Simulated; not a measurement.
# A single-point run on GaAs

Aim: for GaAs, a database structure at a slightly changed volume, find gap or metal, charges, bonding, and the stress on the cell. The atoms and the cell stay fixed.

Computed, not measured: unnamed code, DFT, PBE, no spin polarisation, plane waves, PAW.

**The experiment to reproduce.**

From “Evidence of valence band perturbations in GaAsN/GaAs(001): A combined variable-angle spectroscopic ellipsometry and modulated photoreflectance investigation”, 2008, arxiv:0805.2212, for a bulk crystal of GaAs at 300 K: band gap 1.412 ± 0.01 eV (direct).

How close the calculation comes is told below.

## 1. Geometry

Symmetry: F-43m, No. 216, cubic system. Conventional cell: a = 5.704 Å, b = 5.704 Å, c = 5.704 Å, α = 90.00°, β = 90.00°, γ = 90.00°. Around Ga (site symmetry -43m) lie 4 As at 2.47 Å. As (site symmetry -43m) is surrounded by 4 Ga at 2.47 Å.

Structure file:

```
Ga As
1.0
     0.00000    2.85214    2.85214
     2.85214    0.00000    2.85214
     2.85214    2.85214    0.00000
Ga As
1 1
Direct
  0.00000 0.00000 0.00000
  0.25000 0.25000 0.25000
```

Its first density is an earlier solution for the same cell, read from a checkpoint.

## 2. The run

The input, input.yaml:

```yaml
crystal:
  lattice:
    - [0.0, 2.852138, 2.852138]
    - [2.852138, 0.0, 2.852138]
    - [2.852138, 2.852138, 0.0]
  atoms:
    - { symbol: Ga, position: [0.0, 0.0, 0.0] }
    - { symbol: As, position: [0.25, 0.25, 0.25] }
  symmetry: { tolerance: 0.0003 }
kpoints:
  mp_grid: { grid: [10, 10, 10], shift: [0, 0, 0] }
  band_path:
    path:
      - [0.0, 0.0, 0.0]
      - [-0.5, -0.5, 0.0]
      - [-0.375, -0.375, 0.25]
      - [-0.375, 0.0, 0.375]
      - [0.0, 0.0, 0.0]
      - [0.0, 0.0, 0.5]
      - [-0.5, -0.25, 0.25]
      - [-0.5, -0.5, 0.0]
    npoints: 8
magnetization:
  spin_polarized: false
scf:
  occupations: { method: fermi_dirac }
  lower_state_search: "off"
  max_iter: 200
hamiltonian:
  pseudopotentials: { kind: paw }
  xc: pbe
basis:
  ecutwfc: 420
  fft_grid_basis: typed
output:
  forces: true
  stress: true
  eigenvalues: true
  bader: true
  populations: true
  elf: true
  write_potential: true
  volumetric_format: npy
  dos:
    e_range: [-12, 8]
    de: 0.05
    projected: { site_lists: { As: [As], Ga: [Ga] } }
checkpoint:
  read: saved_state
```

Output:

```text
Warning: checkpoint.read: basis.xc_grid differs: saved 1, current 2 (points along each axis for each point of the dense box; where the key is left out runs that use forces, runs that use the stress, dielectric runs by a finite field, finite-displacement phonons, runs of phonons.displacement_patterns under a GGA or a meta-GGA, phonons by method: dfpt, dielectric runs by the response, runs on support functions, runs on PAW files under a meta-GGA or a hybrid on one, runs at kind: all_electron or under a hybrid on a GGA, runs under a text's formulas of a gradient, and runs on PAW files that evaluate rPW86 or Becke's exchange or LYP's correlation can take a finer level, which can go by the root key accuracy; a number is taken as typed: the saved number, typed, holds this deck to the state's level, where the deck is accepted there); the SCF iterates at this deck's level from the saved density; a trajectory continued from that state goes on on another energy surface; basis.xc_grid: 1, typed and accepted, keeps it on the saved one
Warning: RAYON_NUM_THREADS=1 ignored (pool sized by the plan → 1); use --threads N
Engine: dft, x86_64-unknown-linux-gnu
Pseudopotentials: kind: paw
Pseudopotential: Ga, paw, valence charge 13, recommended cutoff 420 eV (normal), Ga.paw
Pseudopotential: As, paw, valence charge 15, recommended cutoff 420 eV (normal), As.paw
Functional definition: PBE
  parameter kappa = 0.804
  parameter beta = 0.06672455060314922
  exchange = pbe_x(kappa = kappa, mu = beta*pi^2/3)
  correlation = pbe_c(beta = beta)
Crystal: 2 atoms, lattice volume = 46.403 Å³
Basis set: ecut = 420 eV, 893 PW (Γ), exchange–correlation on 54×54×54 points (8 copies of the dense FFT grid, shifted against one another)
Bands: 18, of which v1, the nominal top of the filled ones, is band 14 counted from 1 (13 counted from 0)
Symmetry: 24 space group operations
Space group: F-43m (ITA 216), of the structure as read, at distance tolerance 1.1e-3 Å
k-points: 47 of 1000 (time reversal used)
Non-local potential: Ga, projectors of the file, l = 0: 2, l = 1: 2, l = 2: 3, l = 3: 1
Non-local potential: As, projectors of the file, l = 0: 2, l = 1: 2, l = 2: 3, l = 3: 1
PAW form: soft (Blöchl's): semilocal exchange-correlation on the pseudo side does not see the compensation charge
PAW one-centre angular grid: Ga, 590 points (default); XC on 64 Gauss nodes
PAW one-centre angular grid: As, 590 points (default); XC on 64 Gauss nodes
Initial density: read from a saved state, or passed on in memory by an earlier SCF of this step, an earlier step, the calling program or the single point that the run made first
Initial wavefunctions: pseudopotential atomic-orbital guess
Functional: x = pbe(κ = 0.804, μ = 0.2195149727645171), c = pbe(β = 0.06672455060314922)
iter 1 solved again at ethr=9.86e-7 eV; its pass at ethr=3.10e-3 eV (dr2=2.76e-4 eV) is discarded
SCF iter   1: F=—  HF=-8639.855286 eV  |F-HF|=—  |Δ(HF+E_count)|=         —  Δρ=6.65e-4  dr2=1.72e-4  ethr=9.86e-7  ⟨swp⟩=2.1  Hψ=5648  notcnv=0
preconditioner: auto → Kerker (q_TF=auto, 2.508 Å⁻¹)  [metal: Δε(μ)=0.316 eV  Ē_g=15.351 eV  σ=0.100 eV  W_gap=0.50  n_scr=14 (ndim 8)  ℏωp=23.1 eV  f_vac=0.088  D(μ)=0.01/eV (n_scr^D=0)]
SCF iter   2: F=—  HF=-8639.855491 eV  |F-HF|=—  |Δ(HF+E_count)|=   2.05e-4  Δρ=4.24e-4  dr2=7.96e-5  ethr=6.15e-7  ⟨swp⟩=1.9  Hψ=914  notcnv=0
SCF iter   3: F=—  HF=-8639.855613 eV  |F-HF|=—  |Δ(HF+E_count)|=   1.22e-4  Δρ=1.13e-4  dr2=6.19e-6  ethr=2.84e-7  ⟨swp⟩=2.4  Hψ=1251  notcnv=0
SCF iter   4: F=—  HF=-8639.855610 eV  |F-HF|=—  |Δ(HF+E_count)|=   3.25e-6  Δρ=6.23e-5  dr2=2.65e-6  ethr=2.21e-8  ⟨swp⟩=2.0  Hψ=1270  notcnv=0
SCF iter   5: F=—  HF=-8639.855613 eV  |F-HF|=—  |Δ(HF+E_count)|=   2.82e-6  Δρ=1.65e-5  dr2=2.06e-7  ethr=9.48e-9  ⟨swp⟩=2.0  Hψ=1039  notcnv=0
SCF iter   6: F=-8639.855613 eV  HF=-8639.855613 eV  |F-HF|=4.92e-8  |Δ(HF+E_count)|=   3.44e-7  Δρ=5.96e-6  dr2=2.03e-8  ethr=3.57e-10  ⟨swp⟩=8.8  Hψ=6297  notcnv=0
SCF 1 converged in 6 iterations: F = -8639.855613 eV  dr2 = 2.03e-8
NSCF: frozen V_eff on 57 k-points
SCF converged after 6 iterations
Free energy (F): -8639.855613 eV
Harris-Foulkes:  -8639.855613 eV  (|F-HF|=4.92e-8)
Internal energy: -8639.854960 eV  (E = F + TS)
E sigma→0 (E₀):  -8639.855286 eV
Entropy (-TS):   -0.000654 eV (-0.327 meV/atom)
Fermi energy:    8.121872 eV
--- Per-component energies (eV) ---
  E_band       = -320.598653
  E_kinetic    = 218.752252
  E_local      = -3954.252005  (includes V_loc(G=0)·N_el)
  E_nonlocal   = -245.788071
  E_hartree    = 1988.697828
  E_xc         = -148.133329
  E_vxc        = -137.035128  (∫ρ·V_xc dr)
  E_paw        = -3824.331550  (= ΣΔE_a)
  E_vpaw       = -179.677505  (= ΣTr[D̂ρ^β])
  E_aug_tail   = -0.000113  (compensation charges beyond the density's cutoff)
  E_ewald      = -2674.799972
  E_smearing   = -0.000654  (= −TS)
  E_closure    = -0.000000  (closes the sum)
  Σ components = -8639.855613   (vs F -8639.855613, Δ=0.00e0)
--- Forces (eV/Å), atoms counted from 1 ---
  atom   1  Ga     0.00000000    -0.00000000    -0.00000000
  atom   2  As    -0.00000000     0.00000000     0.00000000
  max |Σ_I F_I| component: 2.01e-16 eV/Å
--- Stress (GPa, compression-positive) ---
        1.396286       0.000000      -0.000000
        0.000000       1.396286       0.000000
       -0.000000       0.000000       1.396286
  P = ⅓ Tr σ = 1.3963 GPa (13.963 kbar)
--- Band table (eV; the first three rows and the last of 47) ---
  k-point 0: bands = ["-27.2836", "-27.2836", "-27.2836", "-27.2748", "-27.2748", "-6.9109", "-6.9109", "-6.9109", "-6.8383", "-6.8383", "-4.7151", "7.8238", "7.8238", "7.8238", "8.1415", "11.5568", "11.5568", "11.5568"]
  k-point 1: bands = ["-27.2836", "-27.2836", "-27.2836", "-27.2748", "-27.2748", "-6.9188", "-6.9087", "-6.9087", "-6.8384", "-6.8384", "-4.6021", "6.2853", "7.6721", "7.6721", "9.1652", "11.7831", "11.7838", "11.7838"]
  k-point 2: bands = ["-27.2836", "-27.2834", "-27.2834", "-27.2748", "-27.2748", "-6.9384", "-6.9035", "-6.9035", "-6.8384", "-6.8384", "-4.2778", "4.5537", "7.3428", "7.3428", "9.3115", "12.2320", "12.2320", "12.8835"]
  k-point 46: bands = ["-27.2836", "-27.2828", "-27.2820", "-27.2750", "-27.2743", "-7.0031", "-6.8804", "-6.8699", "-6.8495", "-6.8336", "-2.2844", "1.2941", "4.4864", "4.6602", "11.7332", "11.7913", "14.0471", "14.4632"]
--- Löwdin populations: 2 sites ---
  site symbol       q [e]
     0     Ga     12.9454
     1     As     15.0140
  spilling = 0.001450 (of n_electrons = 28.000000)
--- Bader charges: 2 sites ---
  site symbol  charge [e]  shift [e]
     0     Ga      0.6776     0.0002
     1     As     -0.6776     0.0002
  estimated error of the sums over rays = 4.3e-4 e
```

It took 16 s on 1 thread of an x86-64 CPU, shared host; peak memory 0.42 GiB.

## 3. How far from equilibrium

All forces vanish by the symmetry of the sites.

Principal stresses (compression positive): 1.40, 1.40, 1.40 GPa; their mean, the pressure, is 1.40 GPa.

## 4. Band structure

Levels near the valence-band top on the mesh at the path's corners (eV):

| point | band 12 | band 13 | band 14 | band 15 | band 16 | band 17 |
| --- | --- | --- | --- | --- | --- | --- |
| Γ | 0.00 | 0.00 | 0.00 | 0.32 | 3.73 | 3.73 |
| X | -6.69 | -2.58 | -2.58 | 1.52 | 1.68 | 9.96 |
| U | -6.51 | -3.72 | -2.18 | 1.98 | 4.58 | 7.81 |
| K | -6.51 | -3.72 | -2.18 | 1.98 | 4.58 | 7.81 |
| Γ | 0.00 | 0.00 | 0.00 | 0.32 | 3.73 | 3.73 |
| L | -6.49 | -1.10 | -1.10 | 0.93 | 4.64 | 4.64 |
| W | -6.51 | -3.41 | -3.21 | 4.50 | 4.71 | 5.33 |
| X | -6.69 | -2.58 | -2.58 | 1.52 | 1.68 | 9.96 |

The same bands between the corners:

```
distance (1/Å)  band 14  band 15
          0.00     0.00     0.32
          0.28    -0.63     2.21
          0.55    -1.62     2.00
          0.83    -2.33     1.50
          1.10    -2.58     1.52
          1.20    -2.56     1.60
          1.30    -2.48     1.69
          1.39    -2.35     1.82
          1.49    -2.18     1.98
          1.66    -2.37     2.66
          1.83    -2.62     3.80
          2.00    -2.37     2.66
          2.17    -2.18     1.98
          2.46    -1.45     2.56
          2.75    -0.65     2.58
          3.04    -0.14     1.87
          3.33     0.00     0.32
          3.57    -0.23     1.47
          3.81    -0.65     1.37
          4.05    -0.98     1.05
          4.29    -1.10     0.93
          4.48    -1.30     1.84
          4.68    -1.86     2.95
          4.87    -2.62     3.80
          5.07    -3.21     4.50
          5.20    -3.14     3.67
          5.34    -2.93     2.58
          5.48    -2.69     1.81
          5.62    -2.58     1.52
```

## 5. Density of states

States per cell by energy window, from dos.tsv and pdos.tsv (tetrahedra; eV from the Fermi level):

| from | to | total | As s | As p | Ga s | Ga p |
| --- | --- | --- | --- | --- | --- | --- |
| -4.5 | -4.0 | 0.08 | 0.01 | 0.04 | 0.02 | 0.01 |
| -4.0 | -3.5 | 0.60 | 0.01 | 0.35 | 0.03 | 0.21 |
| -3.5 | -3.0 | 0.59 | 0.01 | 0.34 | 0.03 | 0.19 |
| -3.0 | -2.5 | 0.80 | 0.01 | 0.50 | 0.02 | 0.26 |
| -2.5 | -2.0 | 0.78 | 0.01 | 0.50 | 0.02 | 0.24 |
| -2.0 | -1.5 | 0.72 | 0.01 | 0.49 | 0.01 | 0.20 |
| -1.5 | -1.0 | 0.47 | 0.00 | 0.34 | 0.00 | 0.11 |
| -1.0 | -0.5 | 0.18 | 0.00 | 0.14 | 0.00 | 0.04 |
| -0.5 | 0.0 | 0.02 | 0.00 | 0.02 | 0.00 | 0.00 |
| 0.0 | 0.5 | 0.00 | 0.00 | 0.00 | 0.00 | 0.00 |
| 0.5 | 1.0 | 0.01 | 0.00 | 0.00 | 0.01 | 0.00 |
| 1.0 | 1.5 | 0.15 | 0.03 | 0.03 | 0.04 | 0.04 |

On the mesh the valence top lies at -0.30 eV and the conduction bottom at 0.02 eV on this scale.

## 6. Charges

By element, from the tables in the log (a charge is positive for electrons lost): Löwdin charges also hold the electrons that the projection spills.

| element | atoms | Bader charge (e) | Bader volume (Å³) | Löwdin charge (e) |
| --- | --- | --- | --- | --- |
| Ga | 1 | +0.68 | 17.5 | +0.05 |
| As | 1 | -0.68 | 28.9 | -0.01 |

## 7. Maps of the fields

Maps in the plane spanned by b and c at height 0.250 along a (axes of the input's cell), one cell: b runs left to right (12 points from zero), c bottom to top (12 points), 60° apart. Inside the augmentation spheres the fields are the smooth ones.

Valence density. Ten steps from '0' (0.02 e/Å³) to '9' (33.80 e/Å³), finer at the low end (step k begins (100^(k/10) - 1)/99 of the way up):
```
111111111112
110000000011
110000000001
111000000001
111100000001
122110000001
245421000001
258852100001
148984110001
125885211001
112454211111
111122111111
```

ELF. Ten even steps from '0' (0.02) to '9' (0.76):
```
336877786333
333445544333
333321112333
776420000246
999841000148
899875100157
876787510157
862268742247
872427884348
996226996336
799767997333
379888897333
```

Atoms within 0.2 Å of the plane, in fractions of b and c: As at (0.25, 0.25).

Scans along the contacts give these minima of the density:

| contact | length (Å) | minimum at (fraction) | density (e/Å³) | ELF |
| --- | --- | --- | --- | --- |
| Ga1–As2 | 2.470 | 0.45 | 0.463 | 0.57 |

```
fraction  Ga1–As2
     0.2      4.5
     0.3    0.903
     0.4    0.494
     0.5    0.481
     0.6    0.639
     0.7     1.37
     0.8     6.33
```

(Smooth valence density in e/Å³ at fractions of each contact.)

## 8. Summary of results

| quantity | value |
| --- | --- |
| largest force | 0.000 eV/Å |
| pressure | 1.4 GPa |
| formation energy (elements from separate runs) | -0.35 eV/atom |
| gap (mesh and path) | 0.32 eV, direct |
| Bader charges | Ga +0.68, As -0.68 e |

**Reading.** It is gapped: 0.32 eV, direct at the points sampled. A semilocal functional usually gives too small a gap. By Bader's partition Ga gives up most (+0.68 e) and As takes most (-0.68 e). At 1.4 GPa the cell is compressed and would expand. Against the elements' reference phases (alpha-Ga (Cmce), As grey arsenic (A7); separate runs with the same functional) the formation energy is -0.35 eV per atom, a bound cell by that test.

Against the measured gap of GaAs, 1.412 eV (direct; 300 K; “Evidence of valence band perturbations in GaAsN/GaAs(001): A combined variable-angle spectroscopic ellipsometry and modulated photoreflectance investigation”, 2008, arxiv:0805.2212), the calculated 0.32 eV is off by -77.5 %. So large a miss can be the level of theory's own, or it may mean another phase, state or a wrong row. 3 values of this kind are on record (1.412 to 1.51 eV); this one was drawn at random among those near their median, those with a stated uncertainty first. The calculation is for zero temperature, without spin-orbit coupling, at a pressure of 1.4 GPa, and reads a Kohn-Sham gap on the points sampled.

Keep in mind: a band edge lies within two smearing widths of the Fermi level.
